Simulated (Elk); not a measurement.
# MoS2 in Elk: reference runs

How does MoS2 come out in PBEsol? The cell is run as given.

Program: Elk 11.2.3 (patched build). These are calculated values, not measurements. Logs are shortened: lines on timing, memory, paths and dates and some standing lists are left out, and cuts for length are marked.

## (1) Starting point

The cell holds a slab with vacuum, 6 atoms: a = 3.185 Å, b = 3.185 Å, c = 21.671 Å, α = 90.00°, β = 90.00°, γ = 120.00°.

## (2) Single point, PBEsol

The input, elk.in:

```
tasks
  0
  33
  43
  53

xctype
  22

rgkmax
  10.0

gmaxvr
  20.0

lmaxapw
  10

lmaxo
  10

nrmtscf
  1.5

nxlo
  2

lorbcnd
  .true.

nempty
  8

epspot
  1e-06

epsengy
  1e-05

maxscl
  120

stype
  3

swidth
  0.001837466

tforce
  .true.

plot3d
  0 0 0
  1 0 0
  0 1 0
  0 0 1
  12 12 78

tshift
  .false.

sppath
  './'

avec
  6.01791118436 0.00000000000 0.00000000000
  -3.00895559218 5.21166396337 0.00000000000
  0.00000000000 0.00000000000 40.95137559499

atoms
  2
  'Mo.in'
  2
  0.3333333333 0.6666666667 0.8511602300   0.000 0.000 0.000
  0.6666666667 0.3333333333 0.1488397700   0.000 0.000 0.000
  'S.in'
  4
  0.6666666667 0.3333333333 0.7796253900   0.000 0.000 0.000
  0.3333333333 0.6666666667 0.0772510000   0.000 0.000 0.000
  0.6666666667 0.3333333333 0.9227490000   0.000 0.000 0.000
  0.3333333333 0.6666666667 0.2203746100   0.000 0.000 0.000

ngridk
  10 10 2
```

The input, Mo.in:

```
 'Mo'                                       : spsymb
 'molybdenum'                               : spname
  -42.0000                                  : spzn
   174887.9214                              : spmass
  0.308607E-06    2.3000    48.6428    600    : rminsp, rmt, rmaxsp, nrmt
  15                                        : nstsp
   1   0   1   2.00000  T                   : nsp, lsp, ksp, occsp, spcore
   2   0   1   2.00000  T
   2   1   1   2.00000  T
   2   1   2   4.00000  T
   3   0   1   2.00000  T
   3   1   1   2.00000  T
   3   1   2   4.00000  T
   3   2   2   4.00000  T
   3   2   3   6.00000  T
   4   0   1   2.00000  F
   4   1   1   2.00000  F
   4   1   2   4.00000  F
   4   2   2   3.00000  F
   4   2   3   2.00000  F
   5   0   1   1.00000  F
   1                                        : apword
    0.1500   0  F                           : apwe0, apwdm, apwve
   0                                        : nlx
   6                                        : nlorb
   0   2                                    : lorbl, lorbord
    0.1500   0  F                           : lorbe0, lorbdm, lorbve
    0.1500   1  F
   1   2                                    : lorbl, lorbord
    0.1500   0  F                           : lorbe0, lorbdm, lorbve
    0.1500   1  F
   2   2                                    : lorbl, lorbord
    0.1500   0  F                           : lorbe0, lorbdm, lorbve
    0.1500   1  F
   0   2                                    : lorbl, lorbord
    0.1500   0  F                           : lorbe0, lorbdm, lorbve
   -2.3643   0  T
   1   2                                    : lorbl, lorbord
    0.1500   0  F                           : lorbe0, lorbdm, lorbve
   -1.3863   0  T
   2   2                                    : lorbl, lorbord
    0.1500   0  F                           : lorbe0, lorbdm, lorbve
   -0.1404   0  T
```

The input, S.in:

```
 'S'                                        : spsymb
 'sulphur'                                  : spname
  -16.0000                                  : spzn
   58450.91931                              : spmass
  0.500000E-06    1.9500    35.5775    400    : rminsp, rmt, rmaxsp, nrmt
   7                                        : nstsp
   1   0   1   2.00000  T                   : nsp, lsp, ksp, occsp, spcore
   2   0   1   2.00000  T
   2   1   1   2.00000  T
   2   1   2   4.00000  T
   3   0   1   2.00000  F
   3   1   1   2.00000  F
   3   1   2   2.00000  F
   1                                        : apword
    0.1500   0  F                           : apwe0, apwdm, apwve
   0                                        : nlx
  4    : nlorb
   0   2                                    : lorbl, lorbord
    0.1500   0  F                           : lorbe0, lorbdm, lorbve
    0.1500   1  F
   1   2                                    : lorbl, lorbord
    0.1500   0  F                           : lorbe0, lorbdm, lorbve
    0.1500   1  F
   0   2                                    : lorbl, lorbord
    0.1500   0  F                           : lorbe0, lorbdm, lorbve
   -0.6346   0  T
   2   2
    0.3000   0  F
    0.3000   1  F
```

Potentials or basis: APW+lo converged.

Command:

```sh
$ OMP_NUM_THREADS=8 elk
```

INFO.OUT:

```text
┌─────────────────────────┐
│ Elk code version 11.2.3 │
└─────────────────────────┘

All units are atomic (Hartree, Bohr, etc.)

┌─────────────────────────────────────────────────┐
│ Ground-state run starting from atomic densities │
└─────────────────────────────────────────────────┘

Lattice vectors :
   6.017911184       0.000000000       0.000000000
  -3.008955592       5.211663963       0.000000000
   0.000000000       0.000000000       40.95137559

Reciprocal lattice vectors :
   1.044080764      0.6028003102      -0.000000000
   0.000000000       1.205600620       0.000000000
   0.000000000      -0.000000000      0.1534303846

Unit cell volume      :    1284.371542
Brillouin zone volume :   0.1931296400

Muffin-tin inner radius fraction :   0.1000000000E-01

Nuclei treated as point charges

Species : 1 (Mo)
 parameters loaded from : Mo.in
 name : molybdenum
 nuclear charge    :   -42.00000000
 electronic charge :    42.00000000
 atomic mass :    174887.9214
 muffin-tin radius :    2.300000000
 number of radial points in muffin-tin :    897
 inner part over the whole radius :   0.9863570542E-02
 number on inner part of muffin-tin    :    642
 approximate nuclear radius :   0.8334154960E-04
 number of mesh points to nuclear radius :    332
 atomic positions (lattice), magnetic fields (Cartesian) :
  1 :   0.33333333 -0.33333333 -0.14883977    0.00000000  0.00000000  0.00000000
  2 :  -0.33333333  0.33333333  0.14883977    0.00000000  0.00000000  0.00000000

Species : 2 (S)
 parameters loaded from : S.in
 name : sulphur
 nuclear charge    :   -16.00000000
 electronic charge :    16.00000000
 atomic mass :    58450.91931
 muffin-tin radius :    1.950000000
 number of radial points in muffin-tin :    597
 inner part over the whole radius :   0.9778921486E-02
 number on inner part of muffin-tin    :    420
 approximate nuclear radius :   0.6195814986E-04
 number of mesh points to nuclear radius :    201
 atomic positions (lattice), magnetic fields (Cartesian) :
  1 :  -0.33333333  0.33333333 -0.22037461    0.00000000  0.00000000  0.00000000
  2 :   0.33333333 -0.33333333  0.07725100    0.00000000  0.00000000  0.00000000
  3 :  -0.33333333  0.33333333 -0.07725100    0.00000000  0.00000000  0.00000000
  4 :   0.33333333 -0.33333333  0.22037461    0.00000000  0.00000000  0.00000000

Total number of atoms per unit cell :    6
Total muffin-tin volume :    226.1674439
 ratio of muffin-tin to unit cell volume :   0.1760919147

Spin treatment :
 spin-unpolarised

Number of Bravais lattice symmetries :   24
Number of crystal symmetries         :   12
Crystal has inversion symmetry
[... 151 lines left out ...]

RMS change in Kohn-Sham potential (target) :   0.2771461479     (  0.1000000000E-05)
Absolute change in total energy (target)   :   0.4523348266     (  0.1000000000E-04)

[... 16 loops left out; their totals and residuals stand in TOTENERGY.OUT and RMSDVS.OUT ...]

┌──────────────────┐
│ Loop number : 19 │
└──────────────────┘

Energies :
 Fermi                       :     0.10567709478529
 sum of occupied eigenvalues :     -5735.1147009875
 electron kinetic            :      9992.4491187096
 core electron kinetic       :      9745.8595349440
 Coulomb                     :     -19338.342126564
 Coulomb potential           :     -15277.158894627
 nuclear-nuclear             :      2172.2723993582
 electron-nuclear            :     -27754.777144854
 Madelung                    :     -11699.762679251
 xc potential                :     -450.40492507019
 exchange                    :     -335.53504675477
 correlation                 :     -7.9288275937562
 electron entropic           :    -0.44680021043817E-08
 total energy                :     -9689.3568822077
[... 12 lines left out ...]
 interstitial                :    13.81660157
 muffin-tins (core leakage)
  species : 1 (Mo)
   atom 1                    :    39.60880040     (  0.2302880965E-05)
   atom 2                    :    39.60880040     (  0.2302880965E-05)
  species : 2 (S)
   atom 1                    :    13.74249134     (  0.3726161792E-03)
   atom 2                    :    13.74040748     (  0.3724993136E-03)
   atom 3                    :    13.74040748     (  0.3724993136E-03)
   atom 4                    :    13.74249134     (  0.3726161792E-03)
 total in muffin-tins        :    134.1833984
 total calculated charge     :    147.9985032
 total charge                :    148.0000000
 error                       :   0.1496827438E-02

RMS change in Kohn-Sham potential (target) :   0.8088754592E-07 (  0.1000000000E-05)
Absolute change in total energy (target)   :   0.9048526408E-05 (  0.1000000000E-04)

Convergence targets achieved

┌──────────────────┐
│ Loop number : 20 │
└──────────────────┘

Energies :
 Fermi                       :     0.10567708544069
 sum of occupied eigenvalues :     -5735.1147015254
 electron kinetic            :      9992.4491180466
 core electron kinetic       :      9745.8595357579
 Coulomb                     :     -19338.342127018
 Coulomb potential           :     -15277.158888030
 nuclear-nuclear             :      2172.2723993582
 electron-nuclear            :     -27754.777152354
 Madelung                    :     -11699.762683003
 xc potential                :     -450.40493154231
 exchange                    :     -335.53504676566
 correlation                 :     -7.9288275931728
 electron entropic           :    -0.44680001810417E-08
 total energy                :     -9689.3568833348
[... 12 lines left out ...]
 interstitial                :    13.81660154
 muffin-tins (core leakage)
  species : 1 (Mo)
   atom 1                    :    39.60880038     (  0.2302880961E-05)
   atom 2                    :    39.60880038     (  0.2302880961E-05)
  species : 2 (S)
   atom 1                    :    13.74249130     (  0.3726161752E-03)
   atom 2                    :    13.74040755     (  0.3724993113E-03)
   atom 3                    :    13.74040755     (  0.3724993113E-03)
   atom 4                    :    13.74249130     (  0.3726161752E-03)
 total in muffin-tins        :    134.1833985
 total calculated charge     :    147.9985032
 total charge                :    148.0000000
 error                       :   0.1496827424E-02

┌──────────────────────────────┐
│ Self-consistent loop stopped │
└──────────────────────────────┘

Warning : core states of species 2 leak from the muffin-tin :   0.3726161752E-03

Wrote STATE.OUT

Warning : forces can be off the total's slope at a low rgkmax or by a GGA

Forces :
 species :    1 (Mo)
  atom :    1
   Hellmann-Feynman          :    -0.00000000    0.00000000   -0.00670055
   IBS                       :     0.00000000   -0.00000000    0.00684744
   total force               :    -0.00000000   -0.00000000    0.00014690
   total magnitude           :     0.00014690
  atom :    2
   Hellmann-Feynman          :    -0.00000000    0.00000000    0.00670055
   IBS                       :     0.00000000   -0.00000000   -0.00684744
   total force               :     0.00000000    0.00000000   -0.00014690
   total magnitude           :     0.00014690
 species :    2 (S)
  atom :    1
   Hellmann-Feynman          :     0.00000000    0.00000000   -0.54675657
   IBS                       :    -0.00000000    0.00000000    0.54915040
   total force               :     0.00000000    0.00000000    0.00239383
   total magnitude           :     0.00239383
  atom :    2
   Hellmann-Feynman          :     0.00000000   -0.00000000   -0.54121373
   IBS                       :    -0.00000000    0.00000000    0.54331038
   total force               :     0.00000000   -0.00000000    0.00209665
   total magnitude           :     0.00209665
  atom :    3
   Hellmann-Feynman          :    -0.00000000    0.00000000    0.54121373
   IBS                       :     0.00000000   -0.00000000   -0.54331038
   total force               :    -0.00000000   -0.00000000   -0.00209665
   total magnitude           :     0.00209665
  atom :    4
   Hellmann-Feynman          :    -0.00000000   -0.00000000    0.54675657
   IBS                       :     0.00000000    0.00000000   -0.54915040
   total force               :    -0.00000000    0.00000000   -0.00239383
   total magnitude           :     0.00239383
```

Wall time 36 min (8 threads of Intel Xeon at 2.50GHz (Skylake/Cascade Lake), shared host); peak memory 4.7 GiB.

What came out:

| Quantity | Value |
| --- | --- |
| Free energy | -263660.8326 eV |
| Largest force | 0.123 eV/Å |
| Band gap on the k mesh | 1.38 eV, indirect (least direct gap 1.89 eV) |

Forces on the atoms (eV/Å):
```
Mo   0.000  0.000  0.008
Mo   0.000  0.000 -0.008
S    0.000  0.000  0.123
S    0.000  0.000  0.108
S    0.000  0.000 -0.108
S    0.000  0.000 -0.123
```

Levels at points of the mesh, in eV from the valence-band top:
```tsv
k point	band 24	band 25	band 26	band 27	band 28	band 29
(0.00, 0.00, 0.00)	-1.71	-0.50	0.00	2.38	2.38	2.38
(0.50, 0.00, 0.00)	-1.36	-1.05	-1.01	1.84	1.85	2.33
(0.00, 0.00, 0.50)	-1.71	-0.50	0.00	2.38	2.38	2.38
(0.50, 0.00, 0.50)	-1.36	-1.05	-1.01	1.84	1.85	2.33
```

Caveat: forces at this basis size can be off by some per cent; some core charge leaks from the spheres. Expect the measured gap to be larger: semilocal functionals such as PBEsol lack the derivative discontinuity.
